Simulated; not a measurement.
**LiPt: a nudged elastic band by PAW and LAPW**

Aim: the energy along a path in LiPt (atoms 1 slide by one cell vector b), by PAW and LAPW. All periodic images move together. Both runs start alike, so that frozen cores can be judged against all electrons.

Program: an electronic-structure code. Level of theory: DFT r²SCAN, scalar-relativistic. These are calculated values, not measurements.

### Step 1. Starting point

The cell holds 2 atoms (LiPt): a = 2.728 Å, b = 2.728 Å, c = 4.226 Å, α = 90.00°, β = 90.00°, γ = 120.00°.

Structure file:

```cif
data_structure
_symmetry_space_group_name_H-M 'P 1'
_symmetry_Int_Tables_number 1
_cell_length_a 2.7280
_cell_length_b 2.7280
_cell_length_c 4.2260
_cell_angle_alpha 90.000
_cell_angle_beta 90.000
_cell_angle_gamma 120.000
_cell_volume 27.24
loop_
_atom_site_label
_atom_site_type_symbol
_atom_site_fract_x
_atom_site_fract_y
_atom_site_fract_z
_atom_site_occupancy
Li1 Li 0.00000 0.00000 0.50000 1
Pt1 Pt 0.66667 0.33333 0.00000 1
```

The geometry is a database entry used as it stands. It may stem from high pressure or temperature, or be incomplete, so it serves as a test cell.

### Step 2. PAW on the default files

input.yaml reads:

```yaml
crystal:
  lattice:
    - [2.728, 0.0, 0.0]
    - [-1.364, 2.3625173015, 0.0]
    - [0.0, 0.0, 4.226]
  atoms:
    - { symbol: Li, position: [0.0, 0.0, 0.5] }
    - { symbol: Pt, position: [0.6666666667, 0.3333333333, 0.0] }
kpoints:
  mp_grid: { grid: [9, 9, 5] }
scf:
  occupations: { method: fermi_dirac, width: 0.05 }
hamiltonian:
  xc: r2scan
  pseudopotentials: { kind: paw }
output:
  forces: true
neb:
  images: 3
  f_tol: 0.05
  max_iterations: 40
  relax_end_points: true
  final_atoms:
    - { symbol: Li, position: [0.0, 1.0, 0.5] }
    - { symbol: Pt, position: [0.6666666667, 0.3333333333, 0.0] }
```

The run is started by

```bash
$ dft run input.yaml --threads 4 --pin off --max-ram 4096MiB --backend cpu --events-out ev --progress --plain --runs-dir out
```

The log of the run, shortened:

```text
Warning: neb: disabling space-group detection — the band's intermediate images generally break the endpoint symmetry, so no spatial operation reduces the k-mesh or symmetrises the density, except that a semilocal band can use its path's symmetry ahead of convergence; time reversal is [...]
Warning: between the path's two end points as given, atom 0 moves 2.728 Å, but a periodic copy of its final position lies 0.000 Å from its initial position (atoms with a nearer copy: 1). The path is placed between the positions as given. If the final geometry was wrapped back into the [...]
Pseudopotentials: kind: paw
Pseudopotential: Li, paw, valence charge 3, recommended cutoff 500 eV (meta_gga)
Pseudopotential: Pt, paw, valence charge 18, recommended cutoff 500 eV (meta_gga)
Functional definition: r2SCAN
[...]
parallel-image band execution: 3 concurrent image workers
NEB image 0
Crystal: 2 atoms, lattice volume = 27.236 Å³
Basis set: ecut = 500 eV, 687 PW (Γ), exchange–correlation on 80×80×128 points (64 copies of the dense FFT grid, shifted against one another)
Bands: 15, of which v1, the nominal top of the filled ones, is band 11 counted from 1 (10 counted from 0)
Symmetry: 1 space group operations
k-points: 203 of 405 (time reversal used)
[...]
SCF iter   1: F=-12743.189340 eV  HF=-12743.183079 eV  |F-HF|=6.26e-3  |Δ(HF+E_count)|=         —  Δρ=1.07e-2  dr2=4.38e-2  dr2_τ=1.91e-2  ethr=1.77e-3  ⟨swp⟩=5.7  Hψ=15972  notcnv=0
[...]
NSCF: frozen V_eff on 203 k-points
NEB image 4
[...]
NSCF: frozen V_eff on 203 k-points
NEB end point (image 0): max|allowed force component| = 1.242e-5 eV/Å (the criterion of neb.relax_end_points is 1.000e-2)
NEB end point (image 4): max|allowed force component| = 1.243e-5 eV/Å (the criterion of neb.relax_end_points is 1.000e-2)
NEB image 0, for its relaxation
[...]
NEB image 0, for its relaxation
[...]
NEB image 0, for its relaxation
[...]
NEB image 0, for its relaxation
[...]
NEB image 0, for its relaxation
[...]
SCF iter   2: F=-12743.214432 eV  HF=-12743.214415 eV  |F-HF|=1.61e-5  |Δ(HF+E_count)|=   1.44e-2  Δρ=1.51e-3  dr2=2.56e-4  dr2_τ=1.56e-5  ethr=1.13e-6  ⟨swp⟩=2.0  Hψ=8341  notcnv=0  defer=50
```

### Step 3. The output, continued: atoms 1 slide by one cell vector b

Output, continued, shortened:

```text
SCF iter   3: F=-12743.214446 eV  HF=-12743.214446 eV  |F-HF|=1.49e-7  |Δ(HF+E_count)|=   3.08e-5  Δρ=5.08e-4  dr2=3.25e-5  dr2_τ=6.58e-6  ethr=1.13e-6  ⟨swp⟩=2.1  Hψ=5649  notcnv=0  defer=50
[...]
NEB image 0, for its relaxation
[...]
NEB image 0, for its relaxation
[...]
NEB image 0, for its relaxation
[...]
NEB image 0
[...]
NSCF: frozen V_eff on 203 k-points
NEB end point (image 0): relaxed in 61 SCF iterations, -0.000000 eV lower, largest move of an atom 0.000 Å; tested for a saddle point, 0 escaped on the way
NEB image 4, for its relaxation
[...]
NEB image 4, for its relaxation
[...]
NEB image 4, for its relaxation
[...]
NEB image 4, for its relaxation
[...]
NEB image 4, for its relaxation
[...]
SCF iter   6: F=-12743.214457 eV  HF=-12743.214457 eV  |F-HF|=1.40e-9  |Δ(HF+E_count)|=   1.73e-6  Δρ=9.78e-6  dr2=1.32e-8  dr2_τ=2.50e-9  ethr=3.19e-9  ⟨swp⟩=2.2  Hψ=5126  notcnv=0  defer=50
```

### Step 4. The log goes on: atoms 1 slide by one cell vector b

The log, continued, shortened:

```text
SCF iter   7: F=-12743.214457 eV  HF=-12743.214457 eV  |F-HF|=3.46e-11  |Δ(HF+E_count)|=  6.93e-10  Δρ=1.92e-6  dr2=6.21e-10  dr2_τ=3.05e-11  ethr=6.27e-11  ⟨swp⟩=2.2  Hψ=3995  notcnv=0  defer=50
[...]
NEB image 4, for its relaxation
[...]
NEB image 4, for its relaxation
[...]
NEB image 4, for its relaxation
[...]
NEB image 4
[...]
NSCF: frozen V_eff on 203 k-points
NEB end point (image 4): relaxed in 61 SCF iterations, -0.000000 eV lower, largest move of an atom 0.000 Å; tested for a saddle point, 0 escaped on the way
NEB image 1
Symmetry: 2 space group operations
k-points: 123 of 405 (time reversal used)
[...]
NEB image 2
[...]
NEB image 3
[...]
NEB iter   1: max|band force component| = 8.128e-1 eV/Å  barrier→ = 0.3932 eV  barrier← = 0.3932 eV  Δτ_max = 0.1383 Å  (39 SCF iters)
[...]
  lagrangian_above_aufbau_ev (what the smearing adds, to first order; not taken off the barriers): saddle image -0.002341 eV, end points -0.003803 and -0.003803 eV
  climbing image's point = a first-order saddle point (lowest curvatures found: -1.18 and 4.32 eV/Å²)
  energies are F+E_penalty+E_count in eV, relative to image 0
  image     s (Å)  Δ vs image 0  max|band force component| (eV/Å)
      0    0.0000      0.000000                                 —
      1    0.5507      0.085851                          2.501e-3
      2    1.1021      0.000539                          2.882e-2
  *   3    1.6534      0.085871                          9.837e-3
      4    2.2048      0.000000                                 —
  saddle-point geometry (image 3):
  cell:  # Å, volume = 27.2363 Å³
    - [2.728, 0.0, 0.0]
    - [-1.364, 2.3625173015, 0.0]
    - [0.0, 0.0, 4.226]
  atoms:
    - { symbol: Li, position: [0.08325830595558303, 0.7932322756187438, 0.4999999999997438] }
    - { symbol: Pt, position: [0.5834083607444169, 0.2901010576812562, 2.562427538192528e-13] }
```

Wall time 5.8 min (4 threads of Arm Neoverse N1, shared host); peak memory 0.93 GiB.

### Step 5. What the band shows

The 3 inner images lie between the fixed ends 0 and 4. Energy is taken from image 0, and the path length is the program's own coordinate along the band.

| image | path (Å) | energy (eV) | Li1 x y z (Å) | Pt2 x y z (Å) | band force (eV/Å) |
| --- | --- | --- | --- | --- | --- |
| 0 | 0.000 | 0.0000 | 0.00 0.00 2.11 | 1.36 0.79 0.00 | - |
| 1 | 0.551 | 0.0858 | -0.17 0.68 2.11 | 1.19 0.69 0.00 | 0.003 |
| 2 | 1.102 | 0.0005 | -0.36 1.37 2.11 | 1.04 0.60 0.00 | 0.029 |
| 3* | 1.653 | 0.0859 | -0.85 1.87 2.11 | 1.20 0.69 0.00 | 0.010 |
| 4 | 2.205 | 0.0000 | -1.36 2.36 2.11 | 1.36 0.79 0.00 | - |

The star marks the climbing image.

image, energy (eV) and a bar:
```
        0      0.000 
        1      0.086 ##############################
        2      0.001 
        3      0.086 ##############################
        4      0.000
```

How the highest energy settled:

```csv
iteration,highest image above image 0 (eV),largest band force (eV/Å)
1,0.3932,0.813
2,0.1642,0.587
3,0.0858,0.132
4,0.0859,0.029
5,0.0859,0.029
```

The band as a trajectory file:

```xyz
2
Lattice="2.728 0.000 0.000 -1.364 2.363 0.000 0.000 0.000 4.226" Properties=species:S:1:pos:R:3 pbc="T T T" image=0 dE=0.0000
Li    0.000    0.000    2.113
Pt    1.364    0.788    0.000
2
Lattice="2.728 0.000 0.000 -1.364 2.363 0.000 0.000 0.000 4.226" Properties=species:S:1:pos:R:3 pbc="T T T" image=1 dE=0.0858
Li   -0.171    0.685    2.113
Pt    1.194    0.693    0.000
2
Lattice="2.728 0.000 0.000 -1.364 2.363 0.000 0.000 0.000 4.226" Properties=species:S:1:pos:R:3 pbc="T T T" image=2 dE=0.0005
Li   -0.355    1.370    2.113
Pt    1.037    0.599    0.000
2
Lattice="2.728 0.000 0.000 -1.364 2.363 0.000 0.000 0.000 4.226" Properties=species:S:1:pos:R:3 pbc="T T T" image=3 dE=0.0859
Li   -0.855    1.874    2.113
Pt    1.196    0.685    0.000
2
Lattice="2.728 0.000 0.000 -1.364 2.363 0.000 0.000 0.000 4.226" Properties=species:S:1:pos:R:3 pbc="T T T" image=4 dE=0.0000
Li   -1.364    2.363    2.113
Pt    1.364    0.788    0.000
```

### Step 6. Full-potential LAPW

input.yaml, as its differences from that of step 2:

```diff
@@ -14,3 +14,3 @@
   xc: r2scan
-  pseudopotentials: { kind: paw }
+  pseudopotentials: { kind: all_electron, lapw: { basis_error: 0.001 } }
 output:
```

The run is started by

```bash
$ dft run input.yaml --threads 4 --pin off --max-ram 4096MiB --backend cpu --events-out ev --progress --plain --runs-dir out
```

The log of the run, shortened:

```text
Warning: neb: disabling space-group detection — the band's intermediate images generally break the endpoint symmetry, so no spatial operation reduces the k-mesh or symmetrises the density, except that a semilocal band can use its path's symmetry ahead of convergence; time reversal is [...]
Warning: between the path's two end points as given, atom 0 moves 2.728 Å, but a periodic copy of its final position lies 0.000 Å from its initial position (atoms with a nearer copy: 1). The path is placed between the positions as given. If the final geometry was wrapped back into the [...]
LAPW: plane waves up to 8.902 Å⁻¹, error target 1.0e-3 eV per atom; small_component_spin mean_spin; Li in spheres of 1.233 Å, 3 of its electrons in bands, Dirac shells []; Pt in spheres of 1.323 Å, 42 of its electrons in bands, Dirac shells []
[...]
Pseudopotentials: kind: all_electron
Pseudopotential: Li, LAPW, valence charge 3, Koelling and Harmon's equation, gaussian nucleus
Pseudopotential: Pt, LAPW, valence charge 42, Koelling and Harmon's equation, gaussian nucleus
Functional definition: r2SCAN
[...]
parallel-image band execution: 3 concurrent image workers
[...]
Symmetry: 1 space group operations
k-points: 203 of 405 (time reversal used)
[...]
SCF iter   1: F=—  HF=-501221.953517 eV  |F-HF|=—  |Δ(HF+E_count)|=         —  Δρ=3.91e-2  dr2=5.80e-1  dr2_τ=4.66e0  ethr=1.29e-3  ⟨swp⟩=2.0  Hψ=34145  notcnv=0
[...]
the basis was enlarged: its passes take 5.4 MiB over the memory plan, 4 of 4 planned eigensolver slots
[...]
NSCF: frozen V_eff on 203 k-points
the basis was enlarged: its passes take 5.4 MiB over the memory plan, 4 of 4 planned eigensolver slots
NEB image 4
[...]
the basis was enlarged: its passes take 5.4 MiB over the memory plan, 4 of 4 planned eigensolver slots
[...]
NSCF: frozen V_eff on 203 k-points
the basis was enlarged: its passes take 5.4 MiB over the memory plan, 4 of 4 planned eigensolver slots
NEB end point (image 0): max|allowed force component| = 5.175e-7 eV/Å (the criterion of neb.relax_end_points is 1.000e-2)
NEB end point (image 4): max|allowed force component| = 9.081e-7 eV/Å (the criterion of neb.relax_end_points is 1.000e-2)
NEB image 0, for its relaxation
[...]
NEB image 0, for its relaxation
[...]
NEB image 0, for its relaxation
[...]
NEB image 0, for its relaxation
[...]
SCF iter   6: F=-501221.584537 eV  HF=-501221.584537 eV  |F-HF|=4.66e-10  |Δ(HF+E_count)|=   2.10e-9  Δρ=4.10e-7  dr2=3.56e-11  dr2_τ=3.79e-12  ethr=5.49e-12 (applied; sched 3.38e-12)  ⟨swp⟩=3.0  Hψ=16574  notcnv=0
```

### Step 7. The output, continued: atoms 1 slide by one cell vector b, LAPW in place of PAW files

Output, continued, shortened:

```text
[...]
NEB image 0, for its relaxation
SCF iter   1: F=—  HF=-501221.584541 eV  |F-HF|=—  |Δ(HF+E_count)|=         —  Δρ=3.39e-4  dr2=2.95e-5  dr2_τ=6.12e-7  ethr=6.48e-7  ⟨swp⟩=4.1  Hψ=22300  notcnv=0
[...]
NEB image 0, for its relaxation
[...]
NEB image 0, for its relaxation
[...]
NEB image 0, for its relaxation
[...]
NEB image 0
[...]
NSCF: frozen V_eff on 203 k-points
the basis was enlarged: its passes take 5.4 MiB over the memory plan, 4 of 4 planned eigensolver slots
NEB end point (image 0): relaxed in 50 SCF iterations, -0.000000 eV lower, largest move of an atom 0.000 Å; tested for a saddle point, 0 escaped on the way
NEB image 4, for its relaxation
[...]
NEB image 4, for its relaxation
[...]
NEB image 4, for its relaxation
[...]
NEB image 4, for its relaxation
[...]
NEB image 4, for its relaxation
[...]
SCF iter   6: F=-501221.584534 eV  HF=-501221.584534 eV  |F-HF|=5.82e-11  |Δ(HF+E_count)|=   5.36e-9  Δρ=5.81e-7  dr2=7.11e-11  dr2_τ=4.90e-11  ethr=6.80e-12  ⟨swp⟩=3.0  Hψ=16789  notcnv=0
[...]
NEB image 4, for its relaxation
```

### Step 8. The output, continued: atoms 1 slide by one cell vector b, LAPW in place of PAW files

Output, continued, shortened:

```text
SCF iter   1: F=—  HF=-501221.584858 eV  |F-HF|=—  |Δ(HF+E_count)|=         —  Δρ=1.50e-3  dr2=2.26e-3  dr2_τ=1.68e-5  ethr=3.28e-7  ⟨swp⟩=4.1  Hψ=22588  notcnv=0
[...]
NEB image 4, for its relaxation
[...]
NEB image 4, for its relaxation
[...]
NEB image 4
[...]
NSCF: frozen V_eff on 203 k-points
the basis was enlarged: its passes take 5.4 MiB over the memory plan, 4 of 4 planned eigensolver slots
NEB end point (image 4): relaxed in 51 SCF iterations, -0.000000 eV lower, largest move of an atom 0.000 Å; tested for a saddle point, 0 escaped on the way
NEB image 1
Symmetry: 2 space group operations
k-points: 123 of 405 (time reversal used)
[...]
the basis was enlarged: its passes take 5.4 MiB over the memory plan, 1 of 1 planned eigensolver slots
[...]
NEB image 2
[...]
the basis was enlarged: its passes take 6.4 MiB over the memory plan, 1 of 1 planned eigensolver slots
[...]
NEB image 3
[...]
  lagrangian_above_aufbau_ev (what the smearing adds, to first order; not taken off the barriers): saddle image -0.002281 eV, end points -0.003858 and -0.003858 eV
  climbing image's point = a first-order saddle point (lowest curvatures found: -1.18 and 4.32 eV/Å²)
  energies are F+E_penalty+E_count in eV, relative to image 0
  image     s (Å)  Δ vs image 0  max|band force component| (eV/Å)
      0    0.0000      0.000000                                 —
      1    0.5508      0.085752                          2.556e-3
      2    1.1021      0.000531                          2.884e-2
  *   3    1.6534      0.085772                          9.795e-3
      4    2.2047      0.000000                                 —
  saddle-point geometry (image 3):
  cell:  # Å, volume = 27.2363 Å³
    - [2.728, 0.0, 0.0]
    - [-1.364, 2.3625173015, 0.0]
    - [0.0, 0.0, 4.226]
  atoms:
    - { symbol: Li, position: [0.08325361887270422, 0.7932309047627346, 0.4999999999998428] }
    - { symbol: Pt, position: [0.5834130478272957, 0.2901024285372655, 1.572384087626629e-13] }
```

Wall time 23 min (4 threads of Arm Neoverse N1, shared host); peak memory 1.9 GiB.

### Step 9. Images and barrier

The 3 inner images lie between the fixed ends 0 and 4. Energy is taken from image 0, and the path length is the program's own coordinate along the band.

| image | path (Å) | energy (eV) | Li1 x y z (Å) | Pt2 x y z (Å) | band force (eV/Å) |
| --- | --- | --- | --- | --- | --- |
| 0 | 0.000 | 0.0000 | 0.00 0.00 2.11 | 1.36 0.79 0.00 | - |
| 1 | 0.551 | 0.0858 | -0.17 0.68 2.11 | 1.19 0.69 0.00 | 0.003 |
| 2 | 1.102 | 0.0005 | -0.36 1.37 2.11 | 1.04 0.60 0.00 | 0.029 |
| 3* | 1.653 | 0.0858 | -0.85 1.87 2.11 | 1.20 0.69 0.00 | 0.010 |
| 4 | 2.205 | 0.0000 | -1.36 2.36 2.11 | 1.36 0.79 0.00 | - |

The star marks the climbing image.

image, energy (eV) and a bar:
```
        0      0.000 
        1      0.086 ##############################
        2      0.001 
        3      0.086 ##############################
        4      0.000
```

### Step 10. Outcome

| quantity | value |
| --- | --- |
| PAW: barrier forwards | 0.086 eV |
| PAW: barrier backwards | 0.086 eV |
| PAW: second end relative to first | 0.000 eV |
| PAW: highest image | 3 of 0 to 4, climbing |
| PAW: band iterations | 5 |
| LAPW: barrier forwards | 0.086 eV |
| LAPW: barrier backwards | 0.086 eV |
| LAPW: second end relative to first | 0.000 eV |
| LAPW: highest image | 3 of 0 to 4, climbing |
| LAPW: band iterations | 5 |

**Reading.** PAW: The top lies 0.086 eV above the first end, or 3 kT at room temperature. The two ends lie within 1 meV of each other. Image 2 sits in a dip between two rises: the path passes through another minimum, and each half would need a band of its own. The program found one negative curvature at the climbing image, so it is a first-order saddle. LAPW: One curvature at the top is negative and the next is not: a first-order saddle point. The highest points differ by 0 meV between the methods. Since every periodic image moves, this is not the barrier of a lone defect. LAPW took about 4 times as long as PAW (23 min against 5.8 min, on a shared host and with the outputs that each input asks for).
